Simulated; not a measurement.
The system is Co.

```
Co
1.0
     2.47056    0.00000    0.00000
    -1.23528    2.13957    0.00000
     0.00000    0.00000    8.08823
Co
4
Direct
  0.66667 0.33333 0.75000
  0.00000 0.00000 0.50000
  0.33333 0.66667 0.25000
  0.00000 0.00000 0.00000
```

Base run:

| Item | Value |
| --- | --- |
| Program | unnamed code |
| Functional | PBEsol |
| Potentials or basis | all-electron LAPW, scalar-relativistic |
| Cutoff | 290 eV |
| Density cutoff | 1161 eV |
| Basis error allowed | 0.002 eV/atom |
| k mesh | 12 × 12 × 4 |
| Occupations | fermi-dirac, width 0.05 eV |
| Spin | collinear spin, ferromagnetic start |
| Starting moments | [2.0, 2.0, 2.0, 2.0] μB |

Its results: band gap on the k mesh none (metal or under the smearing width); pressure -5.8 GPa.

Problem. After a change of settings the same cell gave: band gap on the k mesh none (metal or under the smearing width); pressure -18.7 GPa. Which change was it?
A. hubbard terms from none to Co d U = 4 eV
B. functional from PBEsol to PBE; basis error allowed from 0.002 eV/atom to 0.001 eV/atom
C. spin from collinear spin, ferromagnetic start to no spin polarisation
D. basis error allowed from 0.002 eV/atom to 0.001 eV/atom

Solution. C.

Not every run made on this cell is shown here.

Run times: 12 timed runs behind this (inputs of 4 atoms) needed 12 s to 3.8 min of wall time each (median 28 s), on 4 threads of various AMD EPYC, Arm Neoverse and Intel Xeon processors. Of these: PBE band structure, 16 s; PBE single point, 61 s. Each time covers all that its run computed. The hosts were shared, and the program was a development build.
